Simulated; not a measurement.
## SrZrO$_{3}$: reading a single point

```xyz
5
Lattice="4.1150 0.0000 0.0000 0.0000 4.1150 0.0000 0.0000 0.0000 4.1150" Properties=species:S:1:pos:R:3 pbc="T T T"
Sr    0.0000    0.0000    0.0000
Zr    2.0575    2.0575    2.0575
O     2.0575    2.0575    0.0000
O     0.0000    2.0575    2.0575
O     2.0575    0.0000    2.0575
```

Level: r2SCAN, no spin polarisation; 500 eV; 6×6×6 Γ-centred mesh; fermi-dirac occupations (width 0.0124 eV); the program, fixed geometry.

Question: Is there a gap, and of what kind?

Answer: The gap is 3.96 eV, indirect (the least direct gap found is 4.24 eV). A semilocal functional usually gives too small a gap.

Question: What is the character of the valence top and the conduction bottom?

Answer: Within 0.7 eV of the edges, the states project mainly on O p (96 %) below the gap and on Zr d (88 %) above it.

Question: Is it stable against the elements?

Answer: -3.54 eV an atom against the elements' usual phases (free molecules for gases, crystals otherwise, with no correction for O₂ or N₂), so it is bound against them; other compounds may still compete. Relaxing would lower it.

Question: Describe some of the short contacts.

Answer: Zr–O at 2.06 Å: least valence density 0.71 e/Å³ and ELF 0.22 there. Sr–O at 2.91 Å: least valence density 0.11 e/Å³ and ELF 0.04 there, a closed-shell (ionic or weak) contact. These are pseudo-fields; inside the PAW spheres they differ from the all-electron ones.

Origin: a database entry at a rescaled volume.

The run behind this (5 atoms in its input) took 37 s of wall time on one thread (processor not recorded). The program was a development build.
